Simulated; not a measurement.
Input of a run:

input.yaml

```yaml
crystal:
  lattice:
    - [1.3459330638, 0.7770748167, 4.2939193827]
    - [-1.3459330638, 0.7770748167, 4.2939193827]
    - [0.0, -1.5541496334, 4.2939193827]
  atoms:
    - { symbol: Pd, position: [0.5, 0.5, 0.5] }
    - { symbol: Co, position: [0.0, 0.0, 0.0], spin: 2.5 }
hamiltonian:
  xc: pbesol
  pseudopotentials: { kind: paw }
magnetization:
  spin_polarized: true
  initial_magnetization: 2.5
  spin_locking: { lock_magnetization: hard }
kpoints:
  mp_grid: { grid: [10, 10, 10] }
scf:
  occupations: { method: fermi_dirac, width: 0.05 }
  lower_state_search: "off"
output:
  forces: true
  stress: true
  eigenvalues: true
```

Potentials or basis: built-in PAW.

The run is started by

```sh
$ dft run input.yaml --threads 2 --pin off --max-ram 5632MiB --backend cpu --events-out ev --progress --plain --runs-dir out
```

Question: Estimate the pressure.

Answer: -8.8 GPa.

Stress tensor (GPa, compression positive):
```
-9.35  0.00  0.00
 0.00 -9.35  0.00
 0.00  0.00 -7.69
```

Caveat: the total moment is fixed, so each spin has its own Fermi level; the PAW data sets come from PBE, with cores solved anew for the run's functional, which leaves a small shift of forces and pressure; the thresholds are loose for stress.

Run time: the PBEsol single point behind this (2 atoms in its input) needed 4.3 s of wall time on 2 threads of Intel Xeon Platinum 8488C (Sapphire Rapids), with a peak memory of 0.44 GiB. The host was shared, and the program was a development build.
